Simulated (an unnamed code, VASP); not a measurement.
Two plane-wave programs on RbH

```
Rb H
1.0
     0.00000    3.00408    3.00408
     3.00408    0.00000    3.00408
     3.00408    3.00408    0.00000
Rb H
1 1
Direct
  0.50000 0.50000 0.50000
  0.00000 0.00000 0.00000
```

Alike in both runs: task single point; functional PBE; dispersion D3(BJ); k mesh 6 × 6 × 6; occupations gaussian, width 0.1 eV; no spin polarisation.

```csv
,VASP,unnamed code
version,VASP 6.6.1,unnamed code
potentials or method,"VASP PAW PBE potentials, release 64 (Rb_sv, H)","scalar-relativistic, plane waves, PAW"
plane-wave cutoff (eV),520,420
valence electrons in the cell,10,10
```

|  | VASP | unnamed code | unnamed code less VASP |
| --- | --- | --- | --- |
| gap on the k mesh at the Fermi level (eV) | 2.91 | 2.91 | +0.002 |
| least direct gap on the mesh (eV) | 2.91 | 2.91 | +0.002 |
| pressure (GPa) | -0.4 | -0.4 | +0.01 |

The functional is the same, so the differences come from potentials, cutoffs and numerics.

A k mesh can miss the band edges. Expect the measured gap to be larger: semilocal functionals such as PBE lack the derivative discontinuity.

Cost of the runs:

|  | VASP | unnamed code |
| --- | --- | --- |
| wall time | not given | 1.3 s |
| run on | 1 core | 1 thread |
| processor | Intel Xeon Platinum 8488C (Sapphire Rapids) | Arm Neoverse V1 |
| launch command | `mpirun -np 1 vasp_std > vasp.out` | `dft run input.yaml --threads 1 --pin off --max-ram 2048MiB --backend cpu --events-out ev --progress --plain --runs-dir out` |

Each run was timed once on a host shared with other jobs, which can slow it. A time includes anything else that the run computed. The unnamed code was a development build.
